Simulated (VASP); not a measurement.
A run of VASP 6.6.1:

File INCAR:

```
SYSTEM = MoSe2
PREC     = Accurate       ! precision mode
ENCUT    = 520            ! plane-wave cutoff, eV
EDIFF    = 1E-6           ! SCF threshold, eV
ISMEAR   = 0              ! smearing method
SIGMA    = 0.05           ! smearing width, eV
LREAL    = .False.        ! projectors in reciprocal space
LASPH    = .True.         ! aspherical terms in the spheres
NELM     = 150            ! most SCF steps
ALGO     = Normal         ! electronic algorithm
ISIF     = 2              ! what is computed and relaxed
LWAVE    = .False.        ! write WAVECAR
LCHARG   = .False.        ! write CHGCAR
ISPIN    = 2              ! spin polarisation
MAGMOM   = 2 0 0          ! initial moments
LORBIT   = 11             ! projections on sites
LMAXMIX  = 4              ! l up to which the mixer works
GGA      = PS             ! functional
NBANDS   = 24             ! bands
```

The input KPOINTS:

```
regular mesh
0
Gamma
  7 7 7
  0 0 0
```

Contents of POSCAR:

```
MoSe2
1.0
    1.6460005300      0.9503188500      6.4639983700
   -1.6460005300      0.9503188500      6.4639983700
    0.0000000000     -1.9006377000      6.4639983700
Mo Se
1 2
Direct
    0.6667000000      0.6667000000      0.6667000000
    0.2503666667      0.2503666667      0.2503666667
    0.4167000000      0.4167000000      0.4167000000
```

Potentials or basis: VASP PAW PBE potentials, release 64 (Mo_sv, Se).

Launch:

```bash
$ cat potpaw_PBE.64/Mo_sv/POTCAR potpaw_PBE.64/Se/POTCAR > POTCAR
$ mpirun -np 1 vasp_std > vasp.out
```

Hardware: 1 thread of AMD EPYC 9R45 96-Core Processor (Zen 5), on a shared host.

Problem. Estimate the wall time of this run.

Solution. It took 4.5 min on 1 thread of AMD EPYC 9R45 96-Core Processor (Zen 5) (shared host), peak memory 0.46 GiB. Counts: scf iterations 16, k points 44.
